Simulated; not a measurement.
Input and command of a plane-wave DFT calculation:

```yaml
crystal:
  lattice:
    - [2.8111734168, 0.0, 0.0]
    - [-1.4055867084, 2.4345350124, 0.0]
    - [0.0, 0.0, 29.7663340235]
  atoms:
    - { symbol: O, position: [0.9966341258, 0.9932682517, 0.4682328553] }
    - { symbol: Ni, position: [0.3299656557, 0.6599313113, 0.5] }
    - { symbol: O, position: [0.6632971855, 0.326594371, 0.5317671447] }
  periodic: [true, true, false]
basis:
  ecutwfc: 500
kpoints:
  mp_grid: { grid: [12, 12, 1] }
  band_path:
    path:
      - [0, 0, 0]
      - [0.5, 0, 0]
      - [0.3333333333333, 0.3333333333333, 0]
      - [0, 0, 0]
    npoints: 8
hamiltonian:
  xc: r2scan
scf:
  occupations: { method: gaussian, width: 0.02 }
output:
  forces: true
  stress: true
  eigenvalues: true
  populations: true
```

```bash
dft run input.yaml --threads 2 --pin off --max-ram 5120MiB --backend cpu --events-out ev --progress --plain --runs-dir out
```

Processor: Intel(R) Xeon(R) 6975P-C (Granite Rapids), 2 threads, on a host shared with other jobs.

Task: Estimate time, memory and problem size.

Result: About 8.3 s on 2 threads of Intel(R) Xeon(R) 6975P-C (Granite Rapids), on a shared host, peak memory 1 GiB. It solves 19 bands at 19 k points (the mesh reduced by symmetry) with about 5125 plane waves, in 9 SCF iterations.
